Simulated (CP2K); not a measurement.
Runs of CP2K 2026.2 on ZrSeS. It takes space group P3m1 (No. 156, trigonal). The conventional cell has a = 3.750 Å, b = 3.750 Å, c = 6.235 Å, α = 90.00°, β = 90.00°, γ = 120.00°. Around Zr (site symmetry 3m) lie 3 S at 2.57 Å and 3 Se at 2.70 Å. Se (site symmetry 3m) has 3 Zr at 2.70 Å as nearest neighbours. S (site symmetry 3m) is surrounded by 3 Zr at 2.57 Å. The cell comes from a database or a generator and needn't be the stable form of this composition.

```csv
level,potentials or basis,smearing,EPS_DEFAULT,NGRIDS,points a segment of the path (NPOINTS),bands added on the path,CUTOFF of the grids,gap on the mesh (eV),pressure (GPa),largest force (eV/Å)
TASK,"POTENTIAL_UZH Zr GTH-SCAN-q12, Se GTH-SCAN-q6, S GTH-SCAN-q6; TZVP-MOLOPT-SCAN-GTH basis",fermi-dirac 0.05 eV,1.0E-9,5,6,2,700 Ry,1.46,5.3,0.17
LDA,"GTH_POTENTIALS Zr GTH-PADE-q12, Se GTH-PADE-q6, S GTH-PADE-q6; TZVP-MOLOPT-PBE-GTH basis",fermi-dirac 0.0259 eV,1.0E-10,4,8,2,450 Ry,0.61,(b),(a)
SCAN,"POTENTIAL_UZH Zr GTH-SCAN-q12, Se GTH-SCAN-q6, S GTH-SCAN-q6; TZVP-MOLOPT-SCAN-GTH basis",fermi-dirac 0.05 eV,1.0E-9,5,10,6,700 Ry,1.05,-0.3,0.05
r2SCAN,"POTENTIAL_UZH Zr GTH-SCAN-q12, Se GTH-SCAN-q6, S GTH-SCAN-q6; TZVP-MOLOPT-SCAN-GTH basis",fermi-dirac 0.1 eV,1.0E-9,5,8,2,700 Ry,1.04,0.0,0.05
r2SCAN,"POTENTIAL_UZH Zr GTH-SCAN-q12, Se GTH-SCAN-q6, S GTH-SCAN-q6; TZVP-MOLOPT-SCAN-GTH basis",fermi-dirac 0.1 eV,1.0E-10,4,10,4,700 Ry,1.04,0.0,0.05
```

Alike in all rows: task band structure; no spin polarisation; cell as given; k mesh 8 × 8 × 5.

Estimate the missing entries.

(a) 0.30; (b) -4.5.

Caveats: the basis of atomic orbitals isn't converged, which shifts pressures, moduli and gaps; the potentials were made for another functional, which shifts forces and pressure (some runs).

A k mesh can miss the band edges, and the runs leave out spin-orbit coupling on Se, Zr.

Not every run made on this cell is shown here.

Wall times with 3 atoms in the input: LDA band structure, 79 s; SCAN band structure, 1.9 min; TASK band structure, 2.1 min; r2SCAN band structure (2 runs), 98 s to 4.3 min each. They ran on one thread of Arm Neoverse V2 or Intel Xeon Platinum 8259CL (Skylake/Cascade Lake). Launch command: `OMP_NUM_THREADS=1 cp2k.psmp -i zrses_bands.inp -o zrses_bands.out`. This isn't a like-for-like benchmark. The hosts were shared, so the times are rough.
